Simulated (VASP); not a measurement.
Input of a VASP 6.6.1 run:

INCAR

```
SYSTEM = GaP
PREC     = Accurate       ! precision mode
ENCUT    = 600            ! plane-wave cutoff, eV
EDIFF    = 1E-6           ! SCF threshold, eV
ISMEAR   = -1             ! smearing method
SIGMA    = 0.05           ! smearing width, eV
LREAL    = .FALSE.        ! projectors in reciprocal space
LASPH    = .TRUE.         ! aspherical terms in the spheres
NELM     = 60             ! most SCF steps
ALGO     = Normal         ! electronic algorithm
ISIF     = 3              ! what is computed and relaxed
LWAVE    = .FALSE.        ! write WAVECAR
LCHARG   = .FALSE.        ! write CHGCAR
GGA      = PE             ! functional
IVDW     = 202            ! dispersion correction
IBRION   = 2              ! ionic algorithm
NSW      = 40             ! ionic steps
EDIFFG   = -0.02          ! ionic threshold
```

File KPOINTS:

```
Automatic mesh
0
G
  8 8 4
  0 0 0
```

File POSCAR:

```
GaP
1.0
    3.8417188846      0.0000000000      0.0000000000
   -1.9208594423      3.3270261483      0.0000000000
    0.0000000000      0.0000000000      6.3329327300
Ga P
2 2
Direct
    0.3333333333      0.6666666667      0.0000544900
    0.6666666667      0.3333333333      0.5000544900
    0.3333333333      0.6666666667      0.3739455100
    0.6666666667      0.3333333333      0.8739455100
```

Potentials or basis: VASP PAW PBE potentials, release 64 (Ga_d, P).

Launch:

```bash
$ cat potpaw_PBE.64/Ga_d/POTCAR potpaw_PBE.64/P/POTCAR > POTCAR
$ mpirun -np 1 vasp_std > vasp.out
```

Task: What does it give for the Hirshfeld charges?

Result: Ga +0.15; P -0.15 e.

Task: Predict the dispersion energy per atom.

Result: -0.296 eV.

Task: What does it give for the band gap on the k mesh?

Result: 1.37 eV, direct.

Forces in eV/Å, atoms in the order of the input:
```
Ga   0.000  0.000  0.009
Ga   0.000  0.000  0.009
P    0.000  0.000 -0.009
P    0.000  0.000 -0.009
```

Caveat: the relaxation stopped at its first step, so nothing moved. As with any semilocal functional, this PBE gap is likely too small.

Cost: the VASP run behind this (4 atoms in its input) took 67 s of wall time on one MPI rank of Intel Xeon Platinum 8488C (Sapphire Rapids). The host was shared with other jobs, which can slow a run.
